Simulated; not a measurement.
**Will it converge? VN**

VN is taken as a measured crystal structure (space group Fm-3m), 2 atoms in the cell. Source: COD entry 1538055, which need not be the ambient phase.

```
V N
1.0
     0.00000    2.06200    2.06200
     2.06200    0.00000    2.06200
     2.06200    2.06200    0.00000
V N
1 1
Direct
  0.50000 0.50000 0.50000
  0.00000 0.00000 0.00000
```

Site labels below count the atoms in this order, from 1.

These are results of DFT, PBE, PAW, plane waves, scalar-relativistic, not measurements.

- Plane-wave cutoff: 420 eV
- k-point mesh: 8×8×8 (Γ-centred)
- Occupations: Gaussian smearing, 0.02 eV
- Spin: collinear, starting moments V1 2.00 μB

Moments by site are taken inside atomic spheres; the rest lies between them.

The starting density is a sum of atomic densities. β is the mixing step of the charge; the magnetisation has a step of its own, which the program sets unless it is named.

A small moment in a metal is sensitive to the mesh and the smearing. With one magnetic atom in the cell its copies can only be parallel; orders in a larger cell may lie lower. Only one magnetic start was run, with no search, so the state need not be the lowest.

Default run: converged in 22 iterations, spin-polarised, site moments V1 0.13 μB, total 0.17 μB per cell, no gap on the k-mesh. The search for lower states is off, and runs that name a mixer don't switch to direct minimisation.

Problem. Outcome with fixed occupations (limit 30 iterations)?

Solution. Input refused. inconsistent input (scf.occupations.method, magnetization): a σ = 0 step fill (method: fixed, or a smearing width below the step floor) with no hard lock on the total moment puts the same N_el/2 bands in each spin channel, which gives a total moment of zero, but the starting moments sum to +2.0000 μB; [...]

Problem. Outcome with Broyden, β 0.3, history 2, no preconditioner (limit 30 iterations)?

Solution. Not converged after 30 iterations. The residual first falls (from 7.9e-01 eV) and then wanders between 6e-05 and 1e-02 eV without settling.

Problem. Outcome with Broyden, β 0.4, magnetisation mixing 2.0 (limit 30 iterations)?

Solution. Not converged after 30 iterations. The residual stops falling and stays near 8e-04 eV over the last third of the run.
